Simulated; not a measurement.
VO₂ at a changed volume — field gradients at the nuclei

The cell is a COD entry, relaxed with PBE at fixed cell and then changed (volume scaled by 0.94, ions relaxed).

Space group P2_1/c (No. 14); a = 5.2397, b = 4.4248, c = 5.2653 Å, β = 115.24°.

```
site  Wyckoff  site symmetry       x       y       z
   V       4e              1  0.2466  0.0046  0.2350
  O5       4e              1  0.1016  0.7921  0.8960
  O9       4e              1  0.4007  0.3001  0.0954
```

One atom of each set is listed.

Level of theory: DFT, PBE, plane waves and PAW, scalar-relativistic, collinear spin, 420 eV cutoff, Γ-centred 8×8×8 k-points, Fermi–Dirac smearing 0.05 eV. Start moments as typed (μB): 1 on each V, none on the rest.

Conventions: |V_zz| ≥ |V_yy| ≥ |V_xx|, η = (V_xx − V_yy)/V_zz, C_Q = eQV_zz/h. ν_Q = 3|C_Q|/[2I(2I − 1)].

V-51: I = 7/2, Q = -52.00 mb; ¹⁷O: I = 5/2, Q = -25.58 mb. Q values from Pyykkö, Mol. Phys. 116, 1328 (2018).

Problem. What field gradients does the calculation give at each kind of site?

Solution. 

| site | atoms | first shell | C_Q (MHz) | η | ν_Q (MHz) |
| --- | --- | --- | --- | --- | --- |
| V | 4 | 6 O at 1.85–1.92 Å | -1.26 | 0.27 | 0.090 |
| O5 | 4 | 3 V at 1.87–1.89 Å | 1.63 | 0.60 | 0.244 |
| O9 | 4 | 3 V at 1.85–1.92 Å | 1.54 | 0.68 | 0.232 |

At O5 and O9 V_zz stands upright on the plane through its three neighbours (within 8°) in each case.

The run finds no gap above 0.1 eV (a metal, or nearly one), so the gradients can move by 10 % or more with the k-mesh. Semilocal functionals can leave a metal where correlation in the d or f shell opens a gap in the real compound, and that would change the values at and beside V. At this changed cell the PBE pressure is 21 GPa. All moments are parallel here, as the start or the cell imposes; many such compounds order antiparallel, where fields and spin densities carried over to other atoms largely cancel. The magnetic order is the one that the run reached from its start moments, not necessarily the measured one (the real compound may not order at all).

Timing: the run behind this (12 atoms in its input) needed 2.9 min of wall time on 4 threads of AMD EPYC 7B13 (Zen 3), with a peak memory of 2.2 GiB. The command was `dft run input.yaml --threads 4 --pin off --max-ram 8192MiB --backend cpu --events-out ev --progress --plain --runs-dir out`. The host was shared, so the time is rough. The program was a development build.
